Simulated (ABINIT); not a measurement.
TaP, 4 atoms in the cell. Symmetry: I4_1md, No. 109, tetragonal system. Conventional cell: a = 3.325 Å, b = 3.325 Å, c = 11.401 Å, α = 90.00°, β = 90.00°, γ = 90.00°. Around Ta (site symmetry 2mm) lie 6 P at 2.53 to 2.54 Å. Around P (site symmetry 2mm) lie 6 Ta at 2.53 to 2.54 Å. The cell is a database's computed one.

* Program: ABINIT 10.8.3 (patched build)
* Task: single point
* Functional: LDA
* Potentials or basis: JTH PAW LDA v2.0
* Cutoff: 544 eV
* k mesh: 7 × 7 × 7
* Occupations: fermi-dirac, width 0.05 eV
* Spin: no spin polarisation
* Fine-grid cutoff: 1088.46 eV

Potentials or basis: JTH PAW LDA v2.0.

The run is started by

```sh
$ abinit run.abi > log 2>&1
```

Hardware: 1 thread of INTEL(R) XEON(R) PLATINUM 8581C CPU @ 2.10GHz (Emerald Rapids), with other jobs on the host.

Q: How long does it take, and how much memory?

A: Run time: 87 s on 1 thread of INTEL(R) XEON(R) PLATINUM 8581C CPU @ 2.10GHz (Emerald Rapids) (shared host), peak memory 0.24 GiB. Counts: scf iterations 11, mpi ranks 1, k points 40, bands 22, plane waves 1833.
